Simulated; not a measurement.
Computed with an electronic-structure code, DFT PBE, scalar-relativistic, plane waves, PAW. All cells share a 420 eV cutoff and Γ-centred k meshes spaced at most about 0.3 Å⁻¹ (2π included). No spin polarisation.

Temperature and zero-point effects are left out.

Two relaxed structures of Ga2O3:

A.

```yaml
crystal:
  lattice:
    - [1.59328, 0.91988, 6.04562]
    - [-1.59328, 0.91988, 6.04562]
    - [0.00000, -1.83976, 6.04562]
  atoms:
    - { symbol: Ga, position: [0.21783, 0.21783, 0.21783] }
    - { symbol: Ga, position: [0.71778, 0.71778, 0.71778] }
    - { symbol: O, position: [0.38190, 0.38190, 0.38190] }
    - { symbol: O, position: [0.60352, 0.60352, 0.60352] }
    - { symbol: O, position: [0.82915, 0.82915, 0.82915] }
```

B.

```yaml
crystal:
  lattice:
    - [2.52872, 1.45996, 4.54103]
    - [-2.52872, 1.45996, 4.54103]
    - [0.00000, -2.91992, 4.54103]
  atoms:
    - { symbol: Ga, position: [0.35587, 0.35587, 0.35587] }
    - { symbol: Ga, position: [0.14413, 0.14413, 0.14413] }
    - { symbol: Ga, position: [0.64413, 0.64413, 0.64413] }
    - { symbol: Ga, position: [0.85587, 0.85587, 0.85587] }
    - { symbol: O, position: [0.55317, 0.94683, 0.25000] }
    - { symbol: O, position: [0.25000, 0.55317, 0.94683] }
    - { symbol: O, position: [0.94683, 0.25000, 0.55317] }
    - { symbol: O, position: [0.44683, 0.05317, 0.75000] }
    - { symbol: O, position: [0.75000, 0.44683, 0.05317] }
    - { symbol: O, position: [0.05317, 0.75000, 0.44683] }
```

Question: Which is lower in energy, and by how much?

Answer: B is lower, by 49 meV/atom. A has space group R3m (No. 160), 10.6 Å³/atom and a gap of 1.73 eV on its mesh; B has the corundum type, space group R-3c (No. 167), 10.1 Å³/atom and a gap of 2.40 eV. Counting O atoms around Ga (those within 1.25 times the shortest such distance or 1.15 times the sum of covalent radii; a plus sign parts nearer from farther groups; a slash parts the counts of unlike sites), A has Ga 3+2/6 and B has Ga 6. The denser one is the lower, and pressure would at first widen the difference. In A, Ga on its first site has 6 O at 2.07–2.10 Å; Ga on its second site has 3 O at 1.84 Å and 2 O at 2.02–2.07 Å; O on its first site has 3 Ga at 1.84 Å; 2 more sites not described. In B, Ga has 3 O at 1.95 Å and 3 O at 2.11 Å; O has 2 Ga at 1.95 Å and 2 Ga at 2.11 Å. Origin: A, invented, then shaken at random and relaxed again; B, reached from a cell as deposited in COD, among other starts. Shaken at random and relaxed again, B came back. The lowest form computed isn't among them: it has space group C2/m (No. 12), 11.0 Å³/atom, is reached from a Materials Project cell and lies 30 meV/atom below the best shown.

Kohn–Sham gaps at this level usually fall short of measured ones. Cells without such a test can be saddle points. Some types were kept out of the candidates beforehand, so the set may lack a known form.
